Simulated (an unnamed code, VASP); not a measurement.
**SiC (Moissanite): VASP beside the unnamed code**

Aim: how closely do two programs agree when they are given the same cell, functional and k mesh? The structure shown comes from an earlier run, which isn't shown and may have moved the atoms alone.

Program: the unnamed code. Level of theory: plane waves, with VASP 6.6.1 beside it; LDA. Results are calculated unless marked as measured.

**1. The starting structure**

Symmetry: P6_3mc, No. 186, hexagonal system. The conventional cell has a = 3.060 Å, b = 3.060 Å, c = 15.008 Å, α = 90.00°, β = 90.00°, γ = 120.00°. Nearest to Si lie 4 C at 1.87 to 1.88 Å. Nearest to C lie 4 Si at 1.87 to 1.88 Å. Nearest to C lie 4 Si at 1.87 to 1.88 Å. Farther neighbours are not listed.

**2. The unnamed code: elastic constants, LDA**

The unnamed code runs on its default PAW (the set named soft_2) files.

Elastic constants are differences of stresses under small strains, so they test the stress and the mesh.

input.yaml reads:

```yaml
crystal:
  lattice:
    - [3.0597136265, 0.0, 0.0]
    - [-1.5298568133, 2.6497897289, 0.0]
    - [0.0, 0.0, 15.0078139649]
  atoms:
    - { symbol: Si, position: [0.0, 0.0, -0.0002455775] }
    - { symbol: Si, position: [0.0, 0.0, 0.4997544225] }
    - { symbol: Si, position: [0.3333333333, 0.6666666667, 0.1665152301] }
    - { symbol: Si, position: [0.6666666667, 0.3333333333, 0.6665152301] }
    - { symbol: Si, position: [0.6666666667, 0.3333333333, 0.3329878601] }
    - { symbol: Si, position: [0.3333333333, 0.6666666667, 0.8329878601] }
    - { symbol: C, position: [0.3333333333, 0.6666666667, 0.0415104985] }
    - { symbol: C, position: [0.6666666667, 0.3333333333, 0.5415104985] }
    - { symbol: C, position: [0.6666666667, 0.3333333333, 0.2079961381] }
    - { symbol: C, position: [0.3333333333, 0.6666666667, 0.7079961381] }
    - { symbol: C, position: [0.0, 0.0, 0.3743358508] }
    - { symbol: C, position: [0.0, 0.0, 0.8743358508] }
kpoints:
  mp_grid: { grid: [6, 6, 1] }
hamiltonian:
  xc: lda
scf:
  occupations: { method: gaussian, width: 0.02 }
output:
  forces: true
  stress: true
  eigenvalues: true
elastic:
  mode: relaxed_ion
  stencil: two_point
```

Run with:

```bash
$ dft run input.yaml --threads 4 --pin off --max-ram 16384MiB --backend cpu --events-out ev --progress --plain --runs-dir out
```

Numbers of over 12 decimals in the logs are rounded to 6 here.

Log:

```text
Engine: dft, aarch64-unknown-linux-gnu
Pseudopotentials: kind: paw
Pseudopotential: Si, paw, valence charge 4, recommended cutoff 420 eV (normal), Si.paw
Pseudopotential: C, paw, valence charge 4, recommended cutoff 420 eV (normal), C.paw
Functional definition: SPW92
  exchange = slater_x
  correlation = pw_c
Crystal: 12 atoms, lattice volume = 121.677 Å³
Basis set: ecut = 420 eV, 2379 PW (Γ)
Bands: 36, of which v1, the nominal top of the filled ones, is band 24 counted from 1 (23 counted from 0)
Symmetry: 12 space group operations
Space group: P63mc (ITA 186), of the structure as read, at distance tolerance 5.0e-5 Å
k-points: 7 of 36
Non-local potential: Si, projectors of the file, l = 0: 2, l = 1: 2, l = 2: 2
Non-local potential: C, projectors of the file, l = 0: 2, l = 1: 2, l = 2: 1
PAW form: soft (Blöchl's): semilocal exchange-correlation on the pseudo side does not see the compensation charge
PAW frozen core: Si, regenerated for the run's functional, and the local potential with it (the file was generated under x = pbe(κ = 0.804, μ = 0.219515), c = pbe(β = 0.066725))
PAW frozen core: C, regenerated for the run's functional, and the local potential with it (the file was generated under x = pbe(κ = 0.804, μ = 0.219515), c = pbe(β = 0.066725))
PAW one-centre angular grid: Si, 110 points (default); XC on 64 Gauss nodes
PAW one-centre angular grid: C, 110 points (default); XC on 64 Gauss nodes
Initial density: superposition of atomic densities (neutral atoms: chi_scale 0, normalization atom), corrected by the library's trained network
Initial wavefunctions: pseudopotential atomic-orbital guess
Functional: x = slater, c = lda
SCF iter   1: F=—  HF=-5113.198305 eV  |F-HF|=—  |Δ(HF+E_count)|=         —  Δρ=7.55e-3  dr2=6.92e-2  ethr=1.77e-3  ⟨swp⟩=7.0  Hψ=1308  notcnv=0  defer=2
preconditioner: auto → none  [insulator: Δε(μ)=1.907 eV  Ē_g=11.951 eV  σ=0.020 eV  W_gap=1.00  n_scr=10 (ndim 8)  ℏωp=23.3 eV  f_vac=0.000  D(μ)=0.00/eV (n_scr^D=0)  ε∞_Penn≈4.8]
SCF iter   2: F=—  HF=-5113.178744 eV  |F-HF|=—  |Δ(HF+E_count)|=   1.96e-2  Δρ=2.70e-3  dr2=3.62e-3  ethr=1.44e-4  ⟨swp⟩=2.4  Hψ=472  notcnv=0  defer=43
SCF iter   3: F=—  HF=-5113.177834 eV  |F-HF|=—  |Δ(HF+E_count)|=   9.11e-4  Δρ=9.06e-4  dr2=4.29e-4  ethr=7.54e-6  ⟨swp⟩=1.1  Hψ=210  notcnv=0  defer=43
SCF iter   4: F=—  HF=-5113.177751 eV  |F-HF|=—  |Δ(HF+E_count)|=   8.28e-5  Δρ=6.86e-5  dr2=2.17e-5  ethr=8.94e-7  ⟨swp⟩=2.9  Hψ=397  notcnv=0  defer=43
SCF iter   5: F=—  HF=-5113.177741 eV  |F-HF|=—  |Δ(HF+E_count)|=   9.62e-6  Δρ=2.31e-5  dr2=6.49e-7  ethr=4.52e-8  ⟨swp⟩=2.1  Hψ=326  notcnv=0  defer=43
SCF iter   6: F=—  HF=-5113.177746 eV  |F-HF|=—  |Δ(HF+E_count)|=   4.78e-6  Δρ=5.78e-6  dr2=2.97e-8  ethr=1.35e-9  ⟨swp⟩=2.0  Hψ=353  notcnv=0  defer=43
SCF iter   7: F=—  HF=-5113.177746 eV  |F-HF|=—  |Δ(HF+E_count)|=  2.90e-10  Δρ=1.50e-6  dr2=1.89e-9  ethr=6.18e-11  ⟨swp⟩=2.0  Hψ=329  notcnv=0  defer=43
SCF iter   8: F=—  HF=-5113.177746 eV  |F-HF|=—  |Δ(HF+E_count)|=  1.00e-11  Δρ=1.94e-7  dr2=6.97e-11  ethr=3.94e-12  ⟨swp⟩=2.0  Hψ=372  notcnv=0  defer=43
SCF iter   9: F=—  HF=-5113.177746 eV  |F-HF|=—  |Δ(HF+E_count)|=  1.91e-11  Δρ=5.99e-8  dr2=1.08e-11  ethr=1.45e-13 (applied; sched 1.00e-12)  ⟨swp⟩=2.0  Hψ=337  notcnv=0  defer=43
SCF iter  10: F=—  HF=-5113.177746 eV  |F-HF|=—  |Δ(HF+E_count)|=  1.82e-12  Δρ=2.50e-8  dr2=6.81e-13  ethr=2.25e-14 (applied; sched 1.00e-12)  ⟨swp⟩=2.0  Hψ=318  notcnv=0  defer=43
[...]
SCF 1 converged in 11 iterations: F = -5113.177746 eV  dr2 = 4.75e-15
  greatest PAW one-centre occupation: 0.640 electrons in one spin orbital (limit 2), on the C atom at site 11 (counted from 0), in its partial waves of l = 0
Crystal: 12 atoms, lattice volume = 121.434 Å³
Symmetry: 4 space group operations
k-points: 13 of 36
Initial density: handed on by an earlier stage of this run
Initial wavefunctions: pseudopotential atomic-orbital guess (no wavefunctions were taken with the density)
[...]
preconditioner: auto → none  [insulator: Δε(μ)=1.964 eV  Ē_g=11.997 eV  σ=0.020 eV  W_gap=1.00  n_scr=10 (ndim 8)  ℏωp=23.3 eV  f_vac=0.000  D(μ)=0.00/eV (n_scr^D=0)  ε∞_Penn≈4.8]
[...]
SCF 31 converged in 9 iterations: F = -5113.177575 eV  dr2 = 9.57e-19
relax step   3: F+E_penalty+E_count = -5113.17757481 eV  Δ(F+E_penalty+E_count) = -1.253e-9 eV  max|allowed force component| = 8.109e-6 eV/Å  Δτ_max = 0.0000 Å  (9 SCF iters, accepted)
[...]
SCF iter   1: F=—  HF=-5113.177575 eV  |F-HF|=—  |Δ(HF+E_count)|=         —  Δρ=2.13e-10  dr2=4.26e-17  ethr=1.00e-12  ⟨swp⟩=2.3  Hψ=1831  notcnv=0
iter 2 did not close the SCF: its close was put off for the readings that it lacked (scf_convergence_deferred on its scf_iter line)
SCF iter   2: F=-5113.177575 eV  HF=-5113.177575 eV  |F-HF|=9.09e-13  |Δ(HF+E_count)|=  9.09e-13  Δρ=1.53e-10  dr2=2.93e-17  ethr=2.08e-16 (applied; sched 1.00e-12)  ⟨swp⟩=4.8  Hψ=1172  notcnv=0  defer=7
iter 3 did not close the SCF: its close was put off for the readings that it lacked (scf_convergence_deferred on its scf_iter line)
SCF iter   3: F=-5113.177575 eV  HF=-5113.177575 eV  |F-HF|=1.82e-12  |Δ(HF+E_count)|=  1.82e-12  Δρ=8.42e-11  dr2=7.37e-18  ethr=2.08e-16 (applied; sched 1.00e-12)  ⟨swp⟩=2.0  Hψ=484  notcnv=0  defer=1
iter 4 did not close the SCF: its close was put off for the readings that it lacked (scf_convergence_deferred on its scf_iter line)
SCF iter   4: F=-5113.177575 eV  HF=-5113.177575 eV  |F-HF|=1.82e-12  |Δ(HF+E_count)|=  9.09e-13  Δρ=5.28e-11  dr2=2.75e-18  ethr=2.08e-16 (applied; sched 1.00e-12)  ⟨swp⟩=1.2  Hψ=471  notcnv=0  defer=1
iter 5 did not close the SCF: its close was put off for the readings that it lacked (scf_convergence_deferred on its scf_iter line)
SCF iter   5: F=-5113.177575 eV  HF=-5113.177575 eV  |F-HF|=9.09e-13  |Δ(HF+E_count)|=    0.00e0  Δρ=1.96e-11  dr2=3.06e-19  ethr=2.08e-16 (applied; sched 1.00e-12)  ⟨swp⟩=1.2  Hψ=471  notcnv=0  defer=1
SCF iter   6: F=-5113.177575 eV  HF=-5113.177575 eV  |F-HF|=9.09e-13  |Δ(HF+E_count)|=    0.00e0  Δρ=1.17e-11  dr2=1.25e-19  ethr=1.00e-12  ⟨swp⟩=1.0  Hψ=991  notcnv=0
SCF 32 converged in 6 iterations: F = -5113.177575 eV  dr2 = 1.25e-19
SCF converged after 11 iterations
Free energy (F): -5113.177746 eV
Harris-Foulkes:  -5113.177746 eV  (|F-HF|=0.00e0)
Internal energy: -5113.177746 eV  (E = F + TS)
E sigma→0 (E₀):  -5113.177746 eV
Fermi energy:    10.534226 eV
--- Per-component energies (eV) ---
  E_band       = 172.084522
  E_kinetic    = 821.052496
  E_local      = -632.158631  (includes V_loc(G=0)·N_el)
  E_nonlocal   = 325.008586
  E_hartree    = 190.436253
  E_xc         = -630.509572
  E_vxc        = -659.104521  (∫ρ·V_xc dr)
  E_paw        = -3468.519720  (= ΣΔE_a)
  E_vpaw       = -63.586006  (= ΣTr[D̂ρ^β])
  E_aug_tail   = 0.000092  (compensation charges beyond the density's cutoff)
  E_ewald      = -1719.370230
  E_core_change = 0.882979  (= ΣΔE_core)
  E_smearing   = -0.000000  (= −TS)
  E_closure    = 0.000000  (closes the sum)
  Σ components = -5113.177746   (vs F -5113.177746, Δ=0.00e0)
--- Forces (eV/Å), atoms counted from 1 ---
  atom   1  Si    -0.00000000     0.00000000    -0.00001864
  atom   2  Si     0.00000000    -0.00000000    -0.00001864
  atom   3  Si    -0.00000000     0.00000000     0.00002821
  atom   4  Si     0.00000000    -0.00000000     0.00002821
  atom   5  Si    -0.00000000     0.00000000    -0.00001715
  atom   6  Si     0.00000000    -0.00000000    -0.00001715
  atom   7  C      0.00000000    -0.00000000     0.00003960
  atom   8  C     -0.00000000     0.00000000     0.00003960
  atom   9  C      0.00000000    -0.00000000     0.00000846
  atom  10  C     -0.00000000     0.00000000     0.00000846
  atom  11  C     -0.00000000    -0.00000000     0.00000191
  atom  12  C      0.00000000     0.00000000     0.00000191
  max |Σ_I F_I| component: 8.48e-5 eV/Å
--- Stress (GPa, compression-positive) ---
       -0.000848       0.000000       0.000000
        0.000000      -0.000848      -0.000000
       -0.000000      -0.000000      -0.000393
  P = ⅓ Tr σ = -0.0007 GPa (-0.007 kbar)
--- Band table (eV; the first three rows and the last of 7) ---
  k-point 0: bands = [... 20 lower, 9.2413, 9.5153, 9.5467, 9.5467, 14.8442, 15.0097, 15.4292, 15.9447, ... 8 higher]
  k-point 1: bands = [... 20 lower, 8.7772, 8.8161, 9.2085, 9.3131, 14.2548, 14.6478, 14.7409, 15.4402, ... 8 higher]
  k-point 2: bands = [... 20 lower, 8.0336, 8.0645, 8.4579, 8.7201, 12.3275, 12.4096, 13.2568, 13.8441, ... 8 higher]
  k-point 6: bands = [... 20 lower, 6.3326, 7.3073, 7.4555, 7.4555, 12.9577, 12.9577, 13.2768, 14.5820, ... 8 higher]
--- Elastic constants: 3 strain directions × 2 members + reference (group order 12) ---
  dense FFT box of the reference and of every strained cell: 24×24×108
  strains applied: 11, 33, 23; error gains: componentwise 1.00 (the most a stress slope's error grows in a printed constant), spectral 1.41 (1 for all six strains in a standard setting)
  C = ∂σ_k/∂η_j (tension-positive GPa; Voigt order 11 22 33 23 13 12):
       511.956    120.429     60.313      0.000      0.000      0.000
       120.429    511.956     60.313      0.000      0.000     -0.000
        59.931     59.931    563.637      0.000      0.000      0.000
         0.000     -0.000     -0.000    164.201      0.000      0.000
        -0.000      0.000      0.000      0.000    164.201      0.000
         0.000     -0.000     -0.000      0.000     -0.000    195.764
  reference stress σ⁰ (GPa):      0.001      0.001      0.000      0.000      0.000     -0.000
  C* (energy form; C + prestress term) asymmetry max|C*_kj − C*_jk| = 3.828e-1 GPa — a small one proves nothing (zero by symmetry where the batch's group is 432, −43m or m−3m); a large one is finite-difference/SCF noise where every solve meets its electron count
  moduli (Voigt/Reuss/Hill, GPa): K = 229.88/229.87/229.87   G = 194.63/189.78/192.20   E = 450.93   ν = 0.173
  mechanically stable: yes (min eigenvalue of sym C = 164.20 GPa)
  strain η (Voigt 11):  stress-route row diagonal C_11 = 511.96 GPa, energy-path curvature d²(F+E_count+ΔE)/dδ²/Ω₀ = 514.17 GPa
         δ    σ_11 (GPa)             F (eV)   n_scf  n_hpsi   n_pw
    -2.000e-3      -1.0278       -5113.1769140       6    5753   2395   relax 4 steps, max|allowed force component| 4.13e-5 eV/Å
     2.000e-3       1.0200       -5113.1771282       6    5689   2409   relax 4 steps, max|allowed force component| 2.80e-5 eV/Å
  strain η (Voigt 33):  stress-route row diagonal C_33 = 563.64 GPa, energy-path curvature d²(F+E_count+ΔE)/dδ²/Ω₀ = 564.09 GPa
         δ    σ_33 (GPa)             F (eV)   n_scf  n_hpsi   n_pw
    -2.000e-3      -1.1308       -5113.1767602       6    3039   2391   relax 6 steps, max|allowed force component| 9.53e-7 eV/Å
     2.000e-3       1.1238       -5113.1771032       6    3042   2409   relax 3 steps, max|allowed force component| 1.10e-5 eV/Å
  strain η (Voigt 23):  stress-route row diagonal C_44 = 164.20 GPa, energy-path curvature d²(F+E_count+ΔE)/dδ²/Ω₀ = 165.43 GPa
         δ    σ_23 (GPa)             F (eV)   n_scf  n_hpsi   n_pw
    -2.000e-3      -0.3284       -5113.1775748       6    5567   2401   relax 5 steps, max|allowed force component| 2.95e-5 eV/Å
     2.000e-3       0.3284       -5113.1775748       6    5577   2401   relax 3 steps, max|allowed force component| 8.11e-6 eV/Å
```

It took 35 s on 4 threads of Arm Neoverse V1, shared host; peak memory 0.4 GiB.

(Continued in part 2 of 2.)

[Lines on the potential files, build, host, timing and source positions are cut from VASP's logs without a mark.]

[Logs are printed without paths, hosts, clocks, repeated set-up lines and the standing remarks that a program may print on its own settings, such as how far it seeks lower states.]

[Hosts, paths, dates, database ids (printed as entryN), source tags and the programs' standing remarks are cut or masked in the printed files.]

[VASP runs that did not converge can be left out without a line of their own.]
